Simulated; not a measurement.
Charge transition levels of the Ni on the B site in BP, term by term

These are results of DFT PBE, scalar-relativistic, plane waves, PAW, not measurements. Settings: 420 eV cutoff, 2×2×2 k-mesh, shifted by half a step, Gaussian smearing of 0.01 eV, collinear spin.

Host crystal, relaxed:

```
B P
1.0
     0.00000    2.27410    2.27410
     2.27410    0.00000    2.27410
     2.27410    2.27410    0.00000
B P
1 1
Direct
  0.00000 0.00000 0.00000
  0.25000 0.25000 0.25000
```

The Ni on the B site was set at (0.000, 0.000, 0.000) of the host cell, in a supercell of 32 sites (376 Å³), relaxed at fixed cell in each charge q. The host's Kohn–Sham gap is 1.25 eV and its static dielectric constant 9.3 (mean). For each charge: the supercell's free energy over the neutral one with q electrons exchanged at the valence band top, F(q) − F(0) + qE_v; the image-charge term; and the term that aligns the potential far from the defect with the host's.

```json
{"q": "+1", "F(q) − F(0) + qE_v (eV)": "-0.500", "image charge (eV)": "0.311", "alignment (eV)": "0.329"}
{"q": "0", "F(q) − F(0) + qE_v (eV)": "0.000", "image charge (eV)": "0.000", "alignment (eV)": "0.000"}
{"q": "-1", "F(q) − F(0) + qE_v (eV)": "0.764", "image charge (eV)": "0.311", "alignment (eV)": "-0.529"}
```

Task: Add the terms and find the levels between neighbouring charges, ε(q/q′) = [A(q′) − A(q)]/(q − q′), with and without the two corrections.

Result: A(q): 0.140 eV for +1, 0.000 eV for 0, 0.546 eV for -1.
```json
{"level": "(+1/0)", "corrected (eV over E_v)": "-0.14", "uncorrected (eV)": "0.50"}
{"level": "(0/-1)", "corrected (eV over E_v)": "0.55", "uncorrected (eV)": "0.76"}
```

As a check, a point charge in a simple cubic cell of this volume has q²αe²/(2εL) = 0.306 q² eV (e² = 14.40 eV Å, α = 2.837, L = 7.22 Å); the shape of the real cell can change it somewhat. The term grows as q², so it pushes donor levels down and acceptor levels up. The program doubts the alignment for q = +1, -1, so levels beside it are uncertain by about that term.

Task: Which of these charges is lowest with the Fermi level at the valence band top, at mid-gap and at the conduction band bottom?

Result: The line A(q) + qE_F that lies lowest gives the charge: 0 at E_F = 0.00 eV, -1 at E_F = 0.62 eV, -1 at E_F = 1.25 eV. (+1/0) falls outside this Kohn–Sham gap, so the change of charge isn't reached within it; the real gap is usually wider and may hold a localised level, while a level that comes from a carrier in the host's bands only marks the band edge and moves with it. In charge +1, -1 the cell has partly filled levels, from a carrier spread over the host's bands, a defect level that the small cell broadens into a band, or a degenerate defect level that the symmetric start can't split, so the levels beside it are doubtful. In charge +1 the extra carrier may sit in the host's bands, sampled away from their edge; a term of -0.14 eV would put the level beside it at that edge (it also undoes corrections that don't apply to a spread carrier) and isn't included above. Without the alignment that the program doubts, the level (+1/0) would lie at 0.19 eV, inside the gap, so these runs don't decide whether the defect changes charge there. Charges beyond those computed could lie lower near the band edges.

Task: The neutral defect forms at 2.75 eV with atoms taken from and returned to the elements. What are the formation energies at those three Fermi levels, and what share of sites would hold the defect at 1200 K with E_F at mid-gap, if the host still stood at that temperature?

Result: E_f = E_f(0) + A(q) + qE_F = 2.75, 2.67, 2.04 eV. In the dilute limit the share is exp(−E_f/k_BT) = exp(−2.668/0.1034) = 6.2×10⁻¹², leaving out degeneracy and vibrational entropy. Both elements stand at their elemental potentials, a limit that the host or competing compounds often put out of reach. The small cell and the narrow Kohn–Sham gap leave errors of tenths of an eV or more, which change the share by orders of magnitude.

Time and hardware: 7 of the runs behind this took 0.82 to 53 s of wall time each (median 17 s), on 1 to 8 threads of Arm Neoverse V1 or Arm Neoverse V2 (where recorded). For example: PBE single point, 1.7 s on 4 threads; PBE relaxation (3 runs), 35 to 53 s each on 4 threads. Launch command of the longest: `dft run input.yaml --threads 4 --pin off --max-ram 6144MiB --backend cpu --events-out ev --progress --plain --runs-dir out`. This isn't a like-for-like benchmark. Some machines were shared with other jobs. The program was a development build.
